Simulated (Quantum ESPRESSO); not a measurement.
# BaMn2Sb2 (I4/mmm) in Quantum ESPRESSO: reference runs

How does BaMn2Sb2 come out in PBEsol? The cell is run as given.

All numbers are computed with Quantum ESPRESSO 7.5; they aren't measurements. Logs are shortened: lines on timing, memory, paths and dates and some standing lists are left out, and cuts for length are marked.

**The experiment to reproduce.**

“Structure-Property Relationship in Layered BaMn2Sb2 and Ba2Mn3Sb2O2”, 2019, arxiv:1901.01320 reports, for a bulk crystal of BaMn2Sb2: band gap 0.411 eV (from transport).

The results are compared with them further down.

### Step 1. The structure

It takes space group I4/mmm (No. 139, tetragonal). Conventional cell: a = 4.530 Å, b = 4.530 Å, c = 12.944 Å, α = 90.00°, β = 90.00°, γ = 90.00°. Ba (site symmetry 4/mmm) is surrounded by 8 Sb at 3.66 Å and 8 Mn at 3.95 Å. Around Sb (site symmetry 4mm) lie 4 Mn at 2.70 Å. Mn (site symmetry -4m2) is surrounded by 4 Sb at 2.70 Å.

The cell is a database's computed one.

### Step 2. Single point, PBEsol, collinear spin, ferromagnetic start

pw.in

```
&CONTROL
  calculation = 'scf'
  prefix = 'pwscf'
  outdir = './tmp'
  pseudo_dir = './pseudo'
  tprnfor = .true.
  tstress = .true.
  disk_io = 'low'
/
&SYSTEM
  ibrav = 0
  celldm(1) = 8
  nat = 5
  ntyp = 3
  ecutwfc = 45
  ecutrho = 360
  nbnd = 49
  occupations = 'smearing'
  smearing = 'fd'
  degauss = 0.00367493
  nspin = 2
  starting_magnetization(1) = 0
  starting_magnetization(2) = 0
  starting_magnetization(3) = 0.2667
/
&ELECTRONS
  conv_thr = 1d-09
  electron_maxstep = 120
  mixing_beta = 0.3
/
ATOMIC_SPECIES
Ba   137.3270 ba_pbesol_v1.uspp.F.UPF
Sb   121.7600 sb_pbesol_v1.4.uspp.F.UPF
Mn    54.9380 mn_pbesol_v1.5.uspp.F.UPF
CELL_PARAMETERS alat
 -0.5350648500468   0.5350648500468   1.5287676478349
  0.5350648500468  -0.5350648500468   1.5287676478349
  0.5350648500468   0.5350648500468  -1.5287676478349
ATOMIC_POSITIONS crystal
Ba     0.0000000000    0.0000000000    0.0000000000
Sb     0.3637670000    0.3637670000    0.0000000000
Sb     0.6362330000    0.6362330000    0.0000000000
Mn     0.2500000000    0.7500000000    0.5000000000
Mn     0.7500000000    0.2500000000    0.5000000000
K_POINTS automatic
8 8 8 0 0 0
```

pp_density.in

```
&INPUTPP
  prefix = 'pwscf'
  outdir = './tmp'
  filplot = 'density.dat'
  plot_num = 0
/
&PLOT
  nfile = 1
  filepp(1) = 'density.dat'
  iflag = 3
  output_format = 6
  fileout = 'density.cube'
/
```

pp_potential.in

```
&INPUTPP
  prefix = 'pwscf'
  outdir = './tmp'
  filplot = 'potential.dat'
  plot_num = 11
/
&PLOT
  nfile = 1
  filepp(1) = 'potential.dat'
  iflag = 3
  output_format = 6
  fileout = 'potential.cube'
/
```

pp_spin.in

```
&INPUTPP
  prefix = 'pwscf'
  outdir = './tmp'
  filplot = 'spin.dat'
  plot_num = 6
/
&PLOT
  nfile = 1
  filepp(1) = 'spin.dat'
  iflag = 3
  output_format = 6
  fileout = 'spin.cube'
/
```

Potentials or basis: GBRV 1.5 PBEsol.

Launch:

```bash
> OMP_NUM_THREADS=1 mpirun -n 2 pw.x -nk 2 -in pw.in > pw.out
> OMP_NUM_THREADS=1 mpirun -n 1 pp.x -in pp_density.in > pp_density.out
> OMP_NUM_THREADS=1 mpirun -n 1 pp.x -in pp_potential.in > pp_potential.out
> OMP_NUM_THREADS=1 mpirun -n 1 pp.x -in pp_spin.in > pp_spin.out
```

pw.out:

```text
This program is part of the open-source Quantum ESPRESSO suite
     for quantum simulation of materials; please cite
[... 6 lines left out ...]
     using ibrav=0 with symmetry is DISCOURAGED, use correct ibrav instead

     K-points division:     npool     =       2
     Subspace diagonalization in iterative solution of the eigenvalue problem:
     a serial algorithm will be used

     G-vector sticks info
     --------------------
     sticks:   dense  smooth     PW     G-vecs:    dense   smooth      PW
     Sum        4249    2121    705               103401    36545    7143

     Using Slab Decomposition

     bravais-lattice index     =            0
     lattice parameter (alat)  =       8.0000  a.u.
     unit-cell volume          =     896.3637 (a.u.)^3
     number of atoms/cell      =            5
     number of atomic types    =            3
     number of electrons       =        70.00
     number of Kohn-Sham states=           49
     kinetic-energy cutoff     =      45.0000  Ry
     charge density cutoff     =     360.0000  Ry
     scf convergence threshold =      1.0E-09
     mixing beta               =       0.3000
     number of iterations used =            8  plain     mixing
     Exchange-correlation= SLA  PW   PSX  PSC
                           (   1   4  10   8   0   0   0)

     celldm(1)=   8.000000  celldm(2)=   0.000000  celldm(3)=   0.000000
     celldm(4)=   0.000000  celldm(5)=   0.000000  celldm(6)=   0.000000

     crystal axes: (cart. coord. in units of alat)
               a(1) = (  -0.535065   0.535065   1.528768 )
               a(2) = (   0.535065  -0.535065   1.528768 )
               a(3) = (   0.535065   0.535065  -1.528768 )

     reciprocal axes: (cart. coord. in units 2 pi/alat)
               b(1) = ( -0.000000  0.934466  0.327061 )
               b(2) = (  0.934466 -0.000000  0.327061 )
               b(3) = (  0.934466  0.934466  0.000000 )

     PseudoPot. # 1 for Ba read from file:
     ba_pbesol_v1.uspp.F.UPF
     Pseudo is Ultrasoft + core correction, Zval = 10.0
     Generated by new atomic code, or converted to UPF format
     Using radial grid of  907 points,  7 beta functions with:
                l(1) =   0
                l(2) =   0
                l(3) =   1
                l(4) =   1
                l(5) =   2
                l(6) =   2
                l(7) =   3
     Q(r) pseudized with  6 coefficients,  rinner =    1.700   1.700   1.700
                                                       1.700   1.700   1.700
                                                       1.700

     PseudoPot. # 2 for Sb read from file:
     sb_pbesol_v1.4.uspp.F.UPF
     Pseudo is Ultrasoft + core correction, Zval = 15.0
     Generated by new atomic code, or converted to UPF format
     Using radial grid of  891 points,  6 beta functions with:
                l(1) =   0
                l(2) =   0
                l(3) =   1
                l(4) =   1
[... 20 lines left out ...]
     Ba               10.00   137.32700     Ba( 1.00)
     Sb               15.00   121.76000     Sb( 1.00)
     Mn               15.00    54.93800     Mn( 1.00)

     Starting magnetic structure
     atomic species   magnetization
     Ba              0.000
     Sb              0.000
     Mn              0.267

     16 Sym. Ops., with inversion, found

   Cartesian axes

     site n.     atom                  positions (alat units)
         1        Ba     tau(   1) = (   0.0000000   0.0000000   0.0000000  )
         2        Sb     tau(   2) = (   0.0000000  -0.0000000   1.1122304  )
         3        Sb     tau(   3) = (  -0.0000000   0.0000000   1.9453049  )
         4        Mn     tau(   4) = (   0.5350649   0.0000000   0.7643838  )
         5        Mn     tau(   5) = (   0.0000000   0.5350649   0.7643838  )

     number of k points=    59  Fermi-Dirac smearing, width (Ry)=  0.0037
                       cart. coord. in units 2pi/alat
        k(    1) = (   0.0000000   0.0000000   0.0000000), wk =   0.0019531
        k(    2) = (   0.1168083   0.1168083   0.0000000), wk =   0.0078125
        k(    3) = (   0.2336165   0.2336165   0.0000000), wk =   0.0078125
        k(    4) = (   0.3504248   0.3504248   0.0000000), wk =   0.0078125
        k(    5) = (  -0.4672331  -0.4672331   0.0000000), wk =   0.0039062
        k(    6) = (   0.1168083  -0.0000000   0.0408826), wk =   0.0156250
[... 51 lines left out ...]
        k(   58) = (  -0.8176579  -0.1168083  -0.0000000), wk =   0.0078125
        k(   59) = (  -0.9344662  -0.9344662  -0.3270608), wk =   0.0019531

     Dense  grid:   103401 G-vectors     FFT dimensions: (  90,  90,  90)

     Smooth grid:    36545 G-vectors     FFT dimensions: (  60,  60,  60)

     Check: negative core charge=   -0.000007
     Generating pointlists ...
     new r_m :   0.3563 (alat units)  2.8504 (a.u.) for type    1
     new r_m :   0.2633 (alat units)  2.1060 (a.u.) for type    2
     new r_m :   0.2633 (alat units)  2.1060 (a.u.) for type    3

     Initial potential from superposition of free atoms

     starting charge      66.9860, renormalised to      70.0000

     negative rho (up, down):  5.063E-02 5.064E-02
     Starting wfcs are   57 randomized atomic wfcs

     Self-consistent Calculation

     iteration #  1     ecut=    45.00 Ry     beta= 0.30
     Davidson diagonalization with overlap
     ethr =  1.00E-02,  avg # of iterations =  4.4

     negative rho (up, down):  4.557E-02 4.569E-02
[... 76 lines left out ...]
     total magnetization       =     7.48 Bohr mag/cell
     absolute magnetization    =     7.87 Bohr mag/cell

     iteration #  8     ecut=    45.00 Ry     beta= 0.30
     Davidson diagonalization with overlap
     c_bands:  1 eigenvalues not converged
     ethr =  2.54E-06,  avg # of iterations =  3.5

     negative rho (up, down):  4.380E-02 4.448E-02

     total energy              =    -861.62385395 Ry
     estimated scf accuracy    <       0.00032598 Ry
[... 76 lines left out ...]
     iteration # 15     ecut=    45.00 Ry     beta= 0.30
     Davidson diagonalization with overlap
     ethr =  3.75E-11,  avg # of iterations =  2.9

     negative rho (up, down):  4.367E-02 4.446E-02

     Magnetic moment per site  (integrated on atomic sphere of radius R)
     atom   1 (R=0.356)  charge=  8.1936  magn=  0.0499
     atom   2 (R=0.263)  charge= 12.2935  magn= -0.0489
     atom   3 (R=0.263)  charge= 12.2935  magn= -0.0489
     atom   4 (R=0.263)  charge= 13.5056  magn=  3.6219
     atom   5 (R=0.263)  charge= 13.5056  magn=  3.6219

     End of self-consistent calculation

     Number of k-points >= 100: set verbosity='high' to print the bands.

     the Fermi energy is    10.6515 ev

!    total energy              =    -861.62399577 Ry
     estimated scf accuracy    <          9.4E-10 Ry
     smearing contrib. (-TS)   =      -0.00290179 Ry
     internal energy E=F+TS    =    -861.62109398 Ry

     The total energy is F=E-TS. E is the sum of the following terms:
     one-electron contribution =    -528.06561413 Ry
     hartree contribution      =     294.52351130 Ry
     xc contribution           =    -167.64240090 Ry
     ewald contribution        =    -460.43659025 Ry

     total magnetization       =     7.74 Bohr mag/cell
     absolute magnetization    =     8.13 Bohr mag/cell

     convergence has been achieved in  15 iterations

     negative rho (up, down):  4.367E-02 4.446E-02

     Forces acting on atoms (cartesian axes, Ry/au):

     atom    1 type  1   force =     0.00000000    0.00000000    0.00000000
     atom    2 type  2   force =    -0.00000000   -0.00000000   -0.00414825
     atom    3 type  2   force =     0.00000000    0.00000000    0.00414825
     atom    4 type  3   force =     0.00000000    0.00000000    0.00000000
     atom    5 type  3   force =    -0.00000000   -0.00000000    0.00000000

     Total force =     0.005867     Total SCF correction =     0.000033

     Computing stress (Cartesian axis) and pressure

     negative rho (up, down):  4.367E-02 4.446E-02
          total   stress  (Ry/bohr**3)                   (kbar)     P=      -26.15
  -0.00018680  -0.00000000  -0.00000000          -27.48       -0.00       -0.00
  -0.00000000  -0.00018680  -0.00000000           -0.00      -27.48       -0.00
  -0.00000000  -0.00000000  -0.00015975           -0.00       -0.00      -23.50

=------------------------------------------------------------------------------=
   JOB DONE.
=------------------------------------------------------------------------------=
```

pp_potential.out:

```text
This program is part of the open-source Quantum ESPRESSO suite
     for quantum simulation of materials; please cite
         "P. Giannozzi et al., J. Phys.:Condens. Matter 21 395502 (2009);
         "P. Giannozzi et al., J. Phys.:Condens. Matter 29 465901 (2017);
         "P. Giannozzi et al., J. Chem. Phys. 152 154105 (2020);
     in publications or presentations arising from this work. More details at

     IMPORTANT: XC functional enforced from input :
     Exchange-correlation= PBESOL
                           (   1   4  10   8   0   0   0)
     Any further DFT definition will be discarded
     Please, verify this is what you really want

     G-vector sticks info
     --------------------
     sticks:   dense  smooth     PW     G-vecs:    dense   smooth      PW
     Sum        4249    2121    705               103401    36545    7143

     Using Slab Decomposition

     Check: negative core charge=   -0.000007

     negative rho (up, down):  4.367E-02 4.446E-02

     Calling punch_plot, plot_num =  11
     Writing data to file  potential.dat
     Reading data from file  potential.dat

     Writing data to be plotted to file potential.cube
     Plot Type: 3D                     Output format: Gaussian cube

=------------------------------------------------------------------------------=
   JOB DONE.
=------------------------------------------------------------------------------=
```

It took 13 min on 2 MPI ranks of Arm Neoverse V1, shared host; peak memory 1.3 GiB.

What came out:

| Item | Value |
| --- | --- |
| Free energy | -11722.9917 eV |
| Pressure | -2.6 GPa |
| Largest force | 0.107 eV/Å |
| Band gap on the k mesh | none (metal or under the smearing width) |
| Net moment | 7.74 μB per cell |
| Absolute moment | 8.13 μB per cell |
| Site moments | Ba +0.05; Sb -0.05; Mn +3.62 μB |
| Valence electrons inside the program's atomic spheres | Ba 8.19; Sb 12.29; Mn 13.51 |

Forces in eV/Å, atoms in the order of the input:
```
Ba   0.000  0.000  0.000
Sb   0.000  0.000 -0.107
Sb   0.000  0.000  0.107
Mn   0.000  0.000  0.000
Mn   0.000  0.000  0.000
```

Stress tensor (GPa, compression positive):
```
-2.75  0.00  0.00
 0.00 -2.75  0.00
 0.00  0.00 -2.35
```

Caveat: only a ferromagnetic start was run, and an antiferromagnetic order may lie lower in energy. Spin-orbit coupling is left out, which matters for the levels of Ba, Sb.

### Step 3. Against experiment

Step 2. A measured gap of BaMn2Sb2 is 0.411 eV (from transport; “Structure-Property Relationship in Layered BaMn2Sb2 and Ba2Mn3Sb2O2”, 2019, arxiv:1901.01320); the calculated 0.00 eV misses it by -0.41 eV. Spin-orbit coupling on Ba, Sb is left out. The value is that of PBEsol on a finite k mesh, which can miss the band edges, without temperature or zero-point motion. Semilocal functionals fall short of measured gaps as a rule. The run's magnetic order (collinear spin, ferromagnetic start) needn't be the measured crystal's. The cell is a database's relaxed one, not the measured one, which moves gaps too.
